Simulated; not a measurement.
**BaO, one cell by several methods**

```yaml
crystal:
  lattice:
    - [3.81863, 0.00000, 0.00000]
    - [-1.90932, 3.30703, 0.00000]
    - [0.00000, 0.00000, 6.65420]
  atoms:
    - { symbol: Ba, position: [0.33333, 0.66667, 0.25000] }
    - { symbol: Ba, position: [0.66667, 0.33333, 0.75000] }
    - { symbol: O, position: [0.00000, 0.00000, 0.50000] }
    - { symbol: O, position: [0.00000, 0.00000, 0.00000] }
```

Atoms are numbered in the order listed.

Conventional cell: a = 3.819 Å, b = 3.819 Å, c = 6.654 Å, α = 90.00°, β = 90.00°, γ = 120.00°. Ba (atom 1) is surrounded by 6 O at 2.76 Å. O (atom 3) is surrounded by 6 Ba at 2.76 Å.

Structure from Materials Project entry mp-1008500 (possibly hypothetical), not relaxed further.

Spin–orbit coupling is left out, though it moves levels of the heavy atoms by tenths of an eV or more.

All numbers are computed: DFT, r2SCAN, PAW with the program's default frozen-core files, scalar-relativistic; DFT, r2SCAN, all-electron PAW with datasets made for the crystal, scalar-relativistic; DFT, r2SCAN, all-electron LAPW, scalar-relativistic.

For PAW: a Γ-centred 7×7×4 k mesh, Fermi–Dirac smearing of 0.02 eV, cutoff 500 eV, no spin polarisation; the PAW files were made with PBE, and the program remakes their frozen cores for this functional. The crystal-made all-electron datasets (AE datasets) take a cutoff of 300 eV at this cell. LAPW targets a basis error of 0.5 meV/atom. The runs share mesh, smearing and spin set-up. Plane-wave (PAW) pressures include the program's estimate of the Pulay term.

Stress and pressure are positive in compression.

No spin–orbit coupling: at heavy atoms the gradients can be off by tens of per cent for that reason.

Levels count from the top of the valence band.

```tsv
quantity	PAW	AE datasets	LAPW
pressure (GPa)	-1.58	-1.57	-1.57
stress xx (GPa)	-1.63	-1.62	-1.62
stress zz (GPa)	-1.48	-1.47	-1.46
band gap (eV)	2.877	2.876	2.876
highest filled level at Γ (eV)	0.000	0.000	0.000
lowest empty level at Γ (eV)	3.727	3.727	3.727
highest filled level at A (eV)	-0.945	-0.945	-0.945
lowest empty level at A (eV)	4.407	4.406	4.406
field gradient Vzz at Ba1 (10²¹ V/m²)	-11.86	-11.92	–
field gradient Vzz at O3 (10²¹ V/m²)	-0.21	-0.21	–
```

Cost: 3 timed runs behind this (inputs of 4 atoms) took 27 to 44 s of wall time each, on one thread (processor not recorded). The program was a development build.
